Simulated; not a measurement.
**NaNbSe2 (P6_3/mmc): one cell, many starting occupations (series 2)**

Task: map the metastable states of NaNbSe2 (P6_3/mmc) by varying the start. Cell and atoms stay fixed.

Program: an electronic-structure code. Level of theory: DFT LDA+U (U_eff = 2 eV on Nb d), plane waves, PAW. These are calculated values, not measurements.

## Step 1: Starting point

The structure is hexagonal, space group P6_3/mmc (No. 194). The conventional cell has a = 3.476 Å, b = 3.476 Å, c = 15.366 Å, α = 90.00°, β = 90.00°, γ = 120.00°. Around Na (site symmetry -3m) lie 6 Se at 2.95 Å. Nb (site symmetry -6m2) is surrounded by 6 Se at 2.61 Å. Se (site symmetry 3m) is surrounded by 3 Nb at 2.61 Å and 3 Na at 2.95 Å.

Structure file:

```cif
data_structure
_symmetry_space_group_name_H-M 'P6_3/mmc'
_symmetry_Int_Tables_number 194
_cell_length_a 3.4760
_cell_length_b 3.4760
_cell_length_c 15.3660
_cell_angle_alpha 90.000
_cell_angle_beta 90.000
_cell_angle_gamma 120.000
_cell_volume 160.79
loop_
_atom_site_label
_atom_site_type_symbol
_atom_site_symmetry_multiplicity
_atom_site_Wyckoff_symbol
_atom_site_fract_x
_atom_site_fract_y
_atom_site_fract_z
_atom_site_occupancy
Na1 Na 2 a 0.00000 0.00000 0.00000 1
Nb1 Nb 2 b 0.00000 0.00000 0.25000 1
Se1 Se 4 f 0.33333 0.66667 0.14100 1
```

Magnetic order typed: opposed in the cell.

The runs: random orbitals: single harmonics, second filling; random orbitals: fully mixed, first filling; random orbitals: single harmonics, first filling; random orbitals: fully mixed, one electron more; random orbitals: drawn by pairs, first filling.

An earlier series on this cell reached its lowest free state from «random orbitals: drawn by pairs, first filling», perhaps among other starts (it ended without moments).

## Step 2: Random orbitals: single harmonics, second filling

Input file input.yaml:

```yaml
crystal:
  lattice:
    - [3.47599849, 0.0, 0.0]
    - [-1.73799924, 3.01030299, 0.0]
    - [0.0, 0.0, 15.36600155]
  atoms:
    - { symbol: Na, position: [0.0, 0.0, 0.0] }
    - { symbol: Na, position: [0.0, 0.0, 0.5] }
    - { symbol: Nb, position: [0.0, 0.0, 0.25], spin: 0.3 }
    - { symbol: Nb, position: [0.0, 0.0, 0.75], spin: -0.3 }
    - { symbol: Se, position: [0.3333333333, 0.6666666667, 0.141] }
    - { symbol: Se, position: [0.6666666667, 0.3333333333, 0.641] }
    - { symbol: Se, position: [0.3333333333, 0.6666666667, 0.359] }
    - { symbol: Se, position: [0.6666666667, 0.3333333333, 0.859] }
basis:
  ecutwfc: 420
  ecutrho_ratio: 4
kpoints:
  mp_grid: { grid: [6, 6, 2] }
hamiltonian:
  xc: lda
  hubbard:
    sites:
      - { site: 2, l: d, u_eff: 2.0, starting_ns: [{ spin: up, occupation_matrix: s2up }, { spin: down, occupation_matrix: s2down }] }
      - { site: 3, l: d, u_eff: 2.0, starting_ns: [{ spin: up, occupation_matrix: s3up }, { spin: down, occupation_matrix: s3down }] }
    occupation_matrices:
      s2up:
        matrix:
          - [0.97, 0.0, 0.0, 0.0, 0.0]
          - [0.0, 0.02, 0.0, 0.0, 0.0]
          - [0.0, 0.0, 0.02, 0.0, 0.0]
          - [0.0, 0.0, 0.0, 0.02, 0.0]
          - [0.0, 0.0, 0.0, 0.0, 0.02]
      s2down:
        matrix:
          - [0.97, 0.0, 0.0, 0.0, 0.0]
          - [0.0, 0.02, 0.0, 0.0, 0.0]
          - [0.0, 0.0, 0.02, 0.0, 0.0]
          - [0.0, 0.0, 0.0, 0.02, 0.0]
          - [0.0, 0.0, 0.0, 0.0, 0.02]
      s3up:
        matrix:
          - [0.02, 0.0, 0.0, 0.0, 0.0]
          - [0.0, 0.97, 0.0, 0.0, 0.0]
          - [0.0, 0.0, 0.02, 0.0, 0.0]
          - [0.0, 0.0, 0.0, 0.02, 0.0]
          - [0.0, 0.0, 0.0, 0.0, 0.02]
      s3down:
        matrix:
          - [0.02, 0.0, 0.0, 0.0, 0.0]
          - [0.0, 0.02, 0.0, 0.0, 0.0]
          - [0.0, 0.0, 0.02, 0.0, 0.0]
          - [0.0, 0.0, 0.0, 0.02, 0.0]
          - [0.0, 0.0, 0.0, 0.0, 0.97]
    ns_hold: { iters: 12 }
scf:
  occupations: { method: gaussian, width: 0.05 }
  lower_state_search: "off"
  max_iter: 150
output:
  forces: true
  stress: true
  eigenvalues: true
  populations: true
  hubbard: { sites: [{ site: 2, l: d }, { site: 3, l: d }] }
magnetization:
  spin_polarized: true
```

The typed matrices put 0.97 on the chosen orbitals and 0.02 on the others, and are held for 12 cycles.

The run is started by

```bash
$ dft run input.yaml --threads 4 --pin off --max-ram 6144MiB --backend cpu --events-out ev --progress --plain --runs-dir out
```

The program printed, cut to the lines that bear on the results:

```text
Warning: crystal.symmetry: narrowed to the stabiliser of the occupation matrices — unitary ops 12 → 4, anti-unitary 12 → 0; lowered by the specified shells (site 2, l: d), (site 3, l: d); largest admitted image defect 3.2e-9, smallest excluded 7.1e-1 — at a splitting's scale: the group [...]
Warning: RAYON_NUM_THREADS=4 ignored (pool sized by the plan → 4); use --threads N
Na: projections on atomic orbitals take those of the free atom [He] 2s2 2p6 3s1, of charge +0.00 (hamiltonian.pseudopotentials.projection_atoms); the dataset's partial waves leave at most 1.8e-8 of an orbital's norm unspanned inside its sphere
Nb: projections on atomic orbitals take those of the free atom [Ar 3d10] 4s2 4p6 4d4 5s1, of charge +0.00 (hamiltonian.pseudopotentials.projection_atoms); the dataset's partial waves leave at most 4.9e-6 of an orbital's norm unspanned inside its sphere
Se: projections on atomic orbitals take those of the free atom [Ar] 3d10 4s2 4p4, of charge +0.00 (hamiltonian.pseudopotentials.projection_atoms); the dataset's partial waves leave at most 2.3e-6 of an orbital's norm unspanned inside its sphere
[...]
Pseudopotentials: kind: paw
Pseudopotential: Na, paw, valence charge 9, recommended cutoff 420 eV (normal), Na.paw
Pseudopotential: Nb, paw, valence charge 13, recommended cutoff 420 eV (normal), Nb.paw
Pseudopotential: Se, paw, valence charge 16, recommended cutoff 420 eV (normal), Se.paw
Functional definition: SPW92
[...]
Crystal: 8 atoms, lattice volume = 160.787 Å³
Basis set: ecut = 420 eV, 3105 PW (Γ)
Bands: 66, of which v1, the nominal top of the filled ones, is band 54 counted from 1 (53 counted from 0)
Symmetry: 4 space group operations
k-points: 26 of 72 (time reversal used)
[...]
Starting moments: Σ|m| = 0.6 μB on 2 of 8 sites
[...]
WARN: the starting moments were not kept: the SCF closed with an absolute magnetisation of 1.4e-5 μB, where they sum to 0.6 μB in size (2 sites). That is at most 0.1 of that sum. Measured as dr2_m measures the in/out step, that magnetisation stands 4.8e-11 eV from none, at or under the [...]
WARN: hamiltonian.hubbard: on 4 of 4 specified blocks the occupation matrix of this SCF's result fails the test of the specified filling. At site 2 ↑ (sites count from 0 in the list of atoms of the cell that this SCF solves) the least filled combination of the orbitals specified full has [...]
  atom   8  Se    -0.00000000    -0.00000030    -0.27979247
[...]
--- Stress (GPa, compression-positive) ---
       -1.104305       0.000000      -0.000000
        0.000000      -1.104300       0.000000
       -0.000000       0.000000      -6.135819
  P = ⅓ Tr σ = -2.7815 GPa (-27.815 kbar)
--- Band table (eV; the first three rows and the last of 52) ---
[...]
Occupation matrices written to <dir>
--- Löwdin populations: 8 sites ---
  site symbol       q [e]    m [muB]
     0     Na      8.3698     0.0000
     1     Na      8.3698     0.0000
     2     Nb     12.7630     0.0000
     3     Nb     12.7630    -0.0000
     4     Se     16.3463    -0.0000
     5     Se     16.3463     0.0000
     6     Se     16.3463    -0.0000
     7     Se     16.3463     0.0000
  spilling = 0.003234 (of n_electrons = 108.000000)
--- Occupation matrices: 2 shells (run DFT+U table (all-electron-ortho-atomic); ε = 1.51e-3) ---
  Nb2 d_4D: site group D3h (-6m2)
  Nb2 d_4D up     Tr n = 2.1455  λ = 0.358 0.358 0.446 0.446 0.539  [2× xz 0.50 E''(1.00) | 2× x2-y2 0.50 E'(1.00) | z2 1.00 A1'(1.00)]
  Nb2 d_4D dn     Tr n = 2.1455  λ = 0.358 0.358 0.446 0.446 0.539  [2× xz 0.50 E''(1.00) | 2× x2-y2 0.50 E'(1.00) | z2 1.00 A1'(1.00)]
  specified occupation → Nb2 d_4D up: matrix, ‖Δ‖_F = 0.8806, Tr Δ = -1.0955, displaced = 0.9784, d_λ = 0.8806; orbital distance = 0.0000
  specified occupation → Nb2 d_4D dn: matrix, ‖Δ‖_F = 0.8806, Tr Δ = -1.0955, displaced = 0.9784, d_λ = 0.8806; orbital distance = 0.0000
  Nb3 d_4D: site group D3h (-6m2)
  Nb3 d_4D up     Tr n = 2.1455  λ = 0.358 0.358 0.446 0.446 0.539  [2× xz 0.50 E''(1.00) | 2× x2-y2 0.50 E'(1.00) | z2 1.00 A1'(1.00)]
  Nb3 d_4D dn     Tr n = 2.1455  λ = 0.358 0.358 0.446 0.446 0.539  [2× xz 0.50 E''(1.00) | 2× x2-y2 0.50 E'(1.00) | z2 1.00 A1'(1.00)]
  specified occupation → Nb3 d_4D up: matrix, ‖Δ‖_F = 1.0587, Tr Δ = -1.0955, displaced = 1.1602, d_λ = 0.8806; orbital distance = 1.4142
  specified occupation → Nb3 d_4D dn: matrix, ‖Δ‖_F = 0.9766, Tr Δ = -1.0955, displaced = 1.0722, d_λ = 0.8806; orbital distance = 1.4142
  Tr n, λ and their labels are of the run-group-symmetrised matrices; stabiliser: 48 of 48 elements of G0×{1,Θ} (closed), max defect 1.8e-5 at τ = 3.2e-4
```

Run time: 59 s. Hardware: 4 threads of Arm Neoverse V1, shared host; peak memory 0.82 GiB.

Result: a gap on the mesh of 0.40 eV, pressure -2.8 GPa, no moment over 0.05 μB in any sphere, largest force component 0.28 eV/Å, 4 symmetry operations imposed. The program reports that the typed filling wasn't kept.

How the shells are filled (orbitals counted by the eigenvalues of the occupation matrices):

```csv
shell,channel,electrons,over 0.8,0.2 to 0.8,under 0.2
Nb 4d (atom 3),up,2.15,0,5,0
Nb 4d (atom 3),down,2.15,0,5,0
```

## Step 3: Random orbitals: fully mixed, first filling

Changes to input.yaml since step 2:

```diff
@@ -8,4 +8,4 @@
     - { symbol: Na, position: [0.0, 0.0, 0.5] }
-    - { symbol: Nb, position: [0.0, 0.0, 0.25], spin: 0.3 }
-    - { symbol: Nb, position: [0.0, 0.0, 0.75], spin: -0.3 }
+    - { symbol: Nb, position: [0.0, 0.0, 0.25], spin: 2.0 }
+    - { symbol: Nb, position: [0.0, 0.0, 0.75], spin: -2.0 }
     - { symbol: Se, position: [0.3333333333, 0.6666666667, 0.141] }
@@ -28,10 +28,10 @@
         matrix:
-          - [0.97, 0.0, 0.0, 0.0, 0.0]
-          - [0.0, 0.02, 0.0, 0.0, 0.0]
-          - [0.0, 0.0, 0.02, 0.0, 0.0]
-          - [0.0, 0.0, 0.0, 0.02, 0.0]
-          - [0.0, 0.0, 0.0, 0.0, 0.02]
+          - [0.5757, -0.30048, -0.1676, 0.08804, 0.30494]
+          - [-0.30048, 0.37062, -0.18882, 0.20454, -0.20587]
+          - [-0.1676, -0.18882, 0.48558, -0.40103, -0.0311]
+          - [0.08804, 0.20454, -0.40103, 0.37184, -0.00661]
+          - [0.30494, -0.20587, -0.0311, -0.00661, 0.19626]
       s2down:
         matrix:
-          - [0.97, 0.0, 0.0, 0.0, 0.0]
+          - [0.02, 0.0, 0.0, 0.0, 0.0]
           - [0.0, 0.02, 0.0, 0.0, 0.0]
@@ -43,3 +43,3 @@
           - [0.02, 0.0, 0.0, 0.0, 0.0]
-          - [0.0, 0.97, 0.0, 0.0, 0.0]
+          - [0.0, 0.02, 0.0, 0.0, 0.0]
           - [0.0, 0.0, 0.02, 0.0, 0.0]
@@ -49,7 +49,7 @@
         matrix:
-          - [0.02, 0.0, 0.0, 0.0, 0.0]
-          - [0.0, 0.02, 0.0, 0.0, 0.0]
-          - [0.0, 0.0, 0.02, 0.0, 0.0]
-          - [0.0, 0.0, 0.0, 0.02, 0.0]
-          - [0.0, 0.0, 0.0, 0.0, 0.97]
+          - [0.67445, -0.06253, 0.18738, -0.09575, 0.3811]
+          - [-0.06253, 0.02755, -0.04578, -0.01664, -0.02892]
+          - [0.18738, -0.04578, 0.5657, 0.42765, -0.02306]
+          - [-0.09575, -0.01664, 0.42765, 0.45488, -0.178]
+          - [0.3811, -0.02892, -0.02306, -0.178, 0.27742]
     ns_hold: { iters: 12 }
```

The typed matrices are held for 12 cycles.

The run is started by

```bash
$ dft run input.yaml --threads 4 --pin off --max-ram 6144MiB --backend cpu --events-out ev --progress --plain --runs-dir out
```

The program printed, cut to the lines that bear on the results:

```text
Warning: crystal.symmetry: narrowed to the stabiliser of the occupation matrices — unitary ops 12 → 1, anti-unitary 12 → 0; lowered by the specified shells (site 2, l: d), (site 3, l: d); largest admitted image defect 2.2e-16, smallest excluded 3.6e-1 — at a splitting's scale: the group [...]
Warning: RAYON_NUM_THREADS=4 ignored (pool sized by the plan → 4); use --threads N
Na: projections on atomic orbitals take those of the free atom [He] 2s2 2p6 3s1, of charge +0.00 (hamiltonian.pseudopotentials.projection_atoms); the dataset's partial waves leave at most 1.8e-8 of an orbital's norm unspanned inside its sphere
Nb: projections on atomic orbitals take those of the free atom [Ar 3d10] 4s2 4p6 4d4 5s1, of charge +0.00 (hamiltonian.pseudopotentials.projection_atoms); the dataset's partial waves leave at most 4.9e-6 of an orbital's norm unspanned inside its sphere
Se: projections on atomic orbitals take those of the free atom [Ar] 3d10 4s2 4p4, of charge +0.00 (hamiltonian.pseudopotentials.projection_atoms); the dataset's partial waves leave at most 2.3e-6 of an orbital's norm unspanned inside its sphere
[...]
[... 2 set-up lines as earlier in the session ...]
[...]
WARN: the starting moments were not kept: the SCF closed with an absolute magnetisation of 7.4e-6 μB, where they sum to 4 μB in size (2 sites). That is at most 0.1 of that sum. Measured as dr2_m measures the in/out step, that magnetisation stands 7.2e-12 eV from none, at or under the [...]
WARN: hamiltonian.hubbard: on 4 of 4 specified blocks the occupation matrix of this SCF's result fails the test of the specified filling. At site 2 ↑ (sites count from 0 in the list of atoms of the cell that this SCF solves) the least filled combination of the orbitals specified full has [...]
     5     Se     16.3463     0.0000
     6     Se     16.3462    -0.0000
     7     Se     16.3463     0.0000
  spilling = 0.003234 (of n_electrons = 108.000000)
--- Occupation matrices: 2 shells (run DFT+U table (all-electron-ortho-atomic); ε = 2.00e-2, under-converged) ---
  Nb2 d_4D: site group D3h (-6m2)
  Nb2 d_4D up     Tr n = 2.1456  λ = 0.358 0.358 0.446 0.446 0.539  [2× xz 0.50 E''(1.00) | 2× x2-y2 0.50 E'(1.00) | z2 1.00 A1'(1.00)]
  Nb2 d_4D dn     Tr n = 2.1456  λ = 0.358 0.358 0.446 0.446 0.539  [2× xz 0.50 E''(1.00) | 2× x2-y2 0.50 E'(1.00) | z2 1.00 A1'(1.00)]
  specified occupation → Nb2 d_4D up: matrix, ‖Δ‖_F = 1.0426, Tr Δ = -0.1456, displaced = 1.1505, d_λ = 0.9325; orbital distance = 1.3320
  specified occupation → Nb2 d_4D dn: matrix, ‖Δ‖_F = 0.9273, Tr Δ = -2.0456, displaced = 1.0228, d_λ = 0.9273; orbital distance = 0.0000
  Nb3 d_4D: site group D3h (-6m2)
  Nb3 d_4D up     Tr n = 2.1455  λ = 0.358 0.358 0.446 0.446 0.539  [2× xz 0.50 E''(1.00) | 2× x2-y2 0.50 E'(1.00) | z2 1.00 A1'(1.00)]
  Nb3 d_4D dn     Tr n = 2.1455  λ = 0.358 0.358 0.446 0.446 0.539  [2× xz 0.50 E''(1.00) | 2× x2-y2 0.50 E'(1.00) | z2 1.00 A1'(1.00)]
  specified occupation → Nb3 d_4D up: matrix, ‖Δ‖_F = 0.9272, Tr Δ = -2.0455, displaced = 1.0228, d_λ = 0.9272; orbital distance = 0.0000
  specified occupation → Nb3 d_4D dn: matrix, ‖Δ‖_F = 1.0111, Tr Δ = -0.1455, displaced = 1.1131, d_λ = 0.9325; orbital distance = 1.1805
  Tr n, λ and their labels are of the run-group-symmetrised matrices; stabiliser: 48 of 48 elements of G0×{1,Θ} (closed), max defect 2.7e-5 at τ = 6.8e-3
```

Run time: 95 s. Hardware: 4 threads of Arm Neoverse V1, shared host; peak memory 1 GiB.

End state: a gap on the mesh of 0.40 eV, pressure -2.8 GPa, no moment over 0.05 μB in any sphere, largest force component 0.28 eV/Å, 1 symmetry operation imposed. The program reports that the typed filling wasn't kept.

How the shells are filled (orbitals counted by the eigenvalues of the occupation matrices):

```csv
shell,channel,electrons,over 0.8,0.2 to 0.8,under 0.2
Nb 4d (atom 3),up,2.15,0,5,0
Nb 4d (atom 3),down,2.15,0,5,0
```

## Step 4: Random orbitals: single harmonics, first filling

Changes to input.yaml since step 3:

```diff
@@ -28,7 +28,7 @@
         matrix:
-          - [0.5757, -0.30048, -0.1676, 0.08804, 0.30494]
-          - [-0.30048, 0.37062, -0.18882, 0.20454, -0.20587]
-          - [-0.1676, -0.18882, 0.48558, -0.40103, -0.0311]
-          - [0.08804, 0.20454, -0.40103, 0.37184, -0.00661]
-          - [0.30494, -0.20587, -0.0311, -0.00661, 0.19626]
+          - [0.02, 0.0, 0.0, 0.0, 0.0]
+          - [0.0, 0.97, 0.0, 0.0, 0.0]
+          - [0.0, 0.0, 0.02, 0.0, 0.0]
+          - [0.0, 0.0, 0.0, 0.97, 0.0]
+          - [0.0, 0.0, 0.0, 0.0, 0.02]
       s2down:
@@ -49,7 +49,7 @@
         matrix:
-          - [0.67445, -0.06253, 0.18738, -0.09575, 0.3811]
-          - [-0.06253, 0.02755, -0.04578, -0.01664, -0.02892]
-          - [0.18738, -0.04578, 0.5657, 0.42765, -0.02306]
-          - [-0.09575, -0.01664, 0.42765, 0.45488, -0.178]
-          - [0.3811, -0.02892, -0.02306, -0.178, 0.27742]
+          - [0.02, 0.0, 0.0, 0.0, 0.0]
+          - [0.0, 0.97, 0.0, 0.0, 0.0]
+          - [0.0, 0.0, 0.02, 0.0, 0.0]
+          - [0.0, 0.0, 0.0, 0.02, 0.0]
+          - [0.0, 0.0, 0.0, 0.0, 0.97]
     ns_hold: { iters: 12 }
```

The typed matrices put 0.97 on the chosen orbitals and 0.02 on the others, and are held for 12 cycles.

The run is started by

```bash
$ dft run input.yaml --threads 4 --pin off --max-ram 6144MiB --backend cpu --events-out ev --progress --plain --runs-dir out
```

The program printed, cut to the lines that bear on the results:

```text
Warning: crystal.symmetry: narrowed to the stabiliser of the occupation matrices — unitary ops 12 → 4, anti-unitary 12 → 0; lowered by the specified shells (site 2, l: d), (site 3, l: d); largest admitted image defect 3.2e-9, smallest excluded 7.1e-1 — at a splitting's scale: the group [...]
Warning: RAYON_NUM_THREADS=4 ignored (pool sized by the plan → 4); use --threads N
Na: projections on atomic orbitals take those of the free atom [He] 2s2 2p6 3s1, of charge +0.00 (hamiltonian.pseudopotentials.projection_atoms); the dataset's partial waves leave at most 1.8e-8 of an orbital's norm unspanned inside its sphere
Nb: projections on atomic orbitals take those of the free atom [Ar 3d10] 4s2 4p6 4d4 5s1, of charge +0.00 (hamiltonian.pseudopotentials.projection_atoms); the dataset's partial waves leave at most 4.9e-6 of an orbital's norm unspanned inside its sphere
Se: projections on atomic orbitals take those of the free atom [Ar] 3d10 4s2 4p4, of charge +0.00 (hamiltonian.pseudopotentials.projection_atoms); the dataset's partial waves leave at most 2.3e-6 of an orbital's norm unspanned inside its sphere
[...]
[... 2 set-up lines as earlier in the session ...]
[...]
WARN: the starting moments were not kept: the SCF closed with an absolute magnetisation of 2.7e-5 μB, where they sum to 4 μB in size (2 sites). That is at most 0.1 of that sum. Measured as dr2_m measures the in/out step, that magnetisation stands 9.7e-11 eV from none, at or under the [...]
WARN: hamiltonian.hubbard: on 4 of 4 specified blocks the occupation matrix of this SCF's result fails the test of the specified filling. At site 2 ↑ (sites count from 0 in the list of atoms of the cell that this SCF solves) the least filled combination of the orbitals specified full has [...]
     4     Se     16.3463     0.0000
     5     Se     16.3463    -0.0000
     6     Se     16.3463     0.0000
     7     Se     16.3463    -0.0000
  spilling = 0.003234 (of n_electrons = 108.000000)
--- Occupation matrices: 2 shells (run DFT+U table (all-electron-ortho-atomic); ε = 1.98e-3) ---
  Nb2 d_4D: site group D3h (-6m2)
  Nb2 d_4D up     Tr n = 2.1455  λ = 0.358 0.358 0.446 0.446 0.539  [2× xz 0.50 E''(1.00) | 2× x2-y2 0.50 E'(1.00) | z2 1.00 A1'(1.00)]
  Nb2 d_4D dn     Tr n = 2.1455  λ = 0.358 0.358 0.446 0.446 0.539  [2× xz 0.50 E''(1.00) | 2× x2-y2 0.50 E'(1.00) | z2 1.00 A1'(1.00)]
  specified occupation → Nb2 d_4D up: matrix, ‖Δ‖_F = 1.1022, Tr Δ = -0.1455, displaced = 1.2097, d_λ = 0.9324; orbital distance = 1.5811
  specified occupation → Nb2 d_4D dn: matrix, ‖Δ‖_F = 0.9272, Tr Δ = -2.0455, displaced = 1.0228, d_λ = 0.9272; orbital distance = 0.0000
  Nb3 d_4D: site group D3h (-6m2)
  Nb3 d_4D up     Tr n = 2.1455  λ = 0.358 0.358 0.446 0.446 0.539  [2× xz 0.50 E''(1.00) | 2× x2-y2 0.50 E'(1.00) | z2 1.00 A1'(1.00)]
  Nb3 d_4D dn     Tr n = 2.1455  λ = 0.358 0.358 0.446 0.446 0.539  [2× xz 0.50 E''(1.00) | 2× x2-y2 0.50 E'(1.00) | z2 1.00 A1'(1.00)]
  specified occupation → Nb3 d_4D up: matrix, ‖Δ‖_F = 0.9272, Tr Δ = -2.0455, displaced = 1.0228, d_λ = 0.9272; orbital distance = 0.0000
  specified occupation → Nb3 d_4D dn: matrix, ‖Δ‖_F = 1.1022, Tr Δ = -0.1455, displaced = 1.2097, d_λ = 0.9324; orbital distance = 1.5811
  Tr n, λ and their labels are of the run-group-symmetrised matrices; stabiliser: 48 of 48 elements of G0×{1,Θ} (closed), max defect 2.4e-5 at τ = 4.2e-4
```

It took 54 s on 4 threads of Arm Neoverse V1, shared host; peak memory 0.84 GiB.

End state: a gap on the mesh of 0.40 eV, pressure -2.8 GPa, no moment over 0.05 μB in any sphere, largest force component 0.28 eV/Å, 4 symmetry operations imposed. The program reports that the typed filling wasn't kept.

How the shells are filled (orbitals counted by the eigenvalues of the occupation matrices):

```csv
shell,channel,electrons,over 0.8,0.2 to 0.8,under 0.2
Nb 4d (atom 3),up,2.15,0,5,0
Nb 4d (atom 3),down,2.15,0,5,0
```

(Part 1 of 2 ends here.)
